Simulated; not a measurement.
I need a frozen displacement of one atom of GaAs, space group P6_3mc. Use the Python package of the program (0.2.0). Settings (first run): PBE, PAW, cutoff 422 eV, 6×6×4 k-points, Fermi-Dirac smearing of 0.01 eV.

Input file `gaas.extxyz`:
```text
4
Lattice="3.99359044 0.0 0.0 -1.99679522 3.45855078 0.0 0.0 0.0 6.58610919" Properties=species:S:1:pos:R:3 pbc="T T T"
Ga   -0.00000002    2.30570053    6.58600447
Ga    1.99679524    1.15285025    3.29294988
As   -0.00000002    2.30570053    2.46330956
As    1.99679524    1.15285025    5.75636415
```

The script, `run_push.py`:
```python
"""Energy and force of GaAs as one atom is pushed off its site."""

import dft as az
import numpy as np

gaas = az.Crystal.from_extxyz("gaas.extxyz")

inverse = np.linalg.inv(np.array(gaas.lattice.vectors))
home = np.array(gaas.sites[0].position)
values = np.linspace(-0.1, 0.1, 5)
energies, pulls = [], []
for shift in values:
    moved = gaas.move(0, to=home + shift * inverse[2])
    calc = (
        moved.calculation()
        .functional("pbe")
        .occupations("fermi_dirac", width=0.01)
        .kpoints(6, 6, 4, center="gamma")
        .basis(31 * az.Ry)
        .forces()
    )
    summary = calc.run().report
    energies.append(summary["free_energy_ev"])
    pulls.append(summary["forces_ev_ang"][0][2])

# the force is minus the slope of the free energy
print("shift (A)   dE (eV)   force along z (eV/A)")
for shift, e, f in zip(values, energies, pulls):
    print(f"{shift:8.3f} {e - energies[2]:10.5f} {f:12.4f}")
print(f"stiffness from energies {2 * np.polyfit(values, energies, 2)[0]:.3f}, from forces {-np.polyfit(values, pulls, 1)[0]:.3f} eV/A^2")
```

```console
$ python run_push.py
shift (A)   dE (eV)   force along z (eV/A)
  -0.100    0.05030       0.9430
  -0.050    0.01356       0.5152
   0.000    0.00000       0.0146
   0.050    0.01342      -0.5650
   0.100    0.05794      -1.2314
stiffness from energies 10.830, from forces 10.858 eV/A^2
```

The curvature of the energy gives 10.830 eV/Å² and the slope of the force 10.858 eV/Å², a positive curvature.

What to keep in mind:
- This cell is a computed structure, which may not be the phase found in nature.
- All periodic images of the atom move with it, so the curvature is one diagonal element of the zone-centre force constants and no normal mode; a positive value doesn't exclude soft modes in which several atoms move.
- Wall time of the script: 27 s on 1 thread of Arm Neoverse V1, on a shared host, peak memory 0.4 GiB.
